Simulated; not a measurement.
## YTe under changes of volume

One of the cells (28.094 Å³/atom); the others are scaled copies at fixed shape and fractional positions:

```
Te Y
1.0
     0.00000    3.04000    3.04000
     3.04000    0.00000    3.04000
     3.04000    3.04000    0.00000
Te Y
1 1
Direct
  0.00000 0.00000 0.00000
  0.50000 0.50000 0.50000
```

- Program: an electronic-structure code
- Functional: PBE
- Potentials or basis: all-electron LAPW, scalar-relativistic
- Cutoff: 204 eV (chosen from the basis error)
- Basis error allowed: 0.0005 eV/atom
- k mesh: 8 × 8 × 8
- Occupations: fermi-dirac, width 0.05 eV
- Spin: no spin polarisation

| volume (Å³/atom) | energy over the lowest point (meV/atom) | pressure (GPa) |
| --- | --- | --- |
| 26.409 | 69.24 | 8.3 |
| 26.971 | 43.72 | 6.3 |
| 27.533 | 24.63 | 4.6 |
| 28.094 | ? | ? |
| 28.656 | 3.31 | 1.6 |
| 29.218 | 0.00 | 0.3 |
| 29.780 | 0.96 | -0.8 |

Question: What does the run at 28.094 Å³/atom give?

Answer: Energy over the lowest point 11.35 meV/atom; pressure 3.0 GPa.

Worked out: A Birch-Murnaghan fit of order 3 (a polynomial in V^(-2/3)) to the other rows has its minimum at 29.36 Å³/atom with B0 = V·E''(V) = 62 GPa and B' = 4.3. It gives 11.36 meV/atom at 28.094 Å³/atom, against the run's 11.35, and -dE/dV = 3.0 GPa, against 3.0.

Energies are extrapolated to zero smearing.

Time and hardware: 7 timed runs behind this (PBE single point; inputs of 2 atoms) needed 9.5 to 10 s of wall time each (median 10 s), on one thread of Arm Neoverse V1. Launch command: `dft run input.yaml --threads 1 --pin off --max-ram 3072MiB --backend cpu --events-out ev --progress --plain --runs-dir out`. The hosts were shared, and the program was a development build.
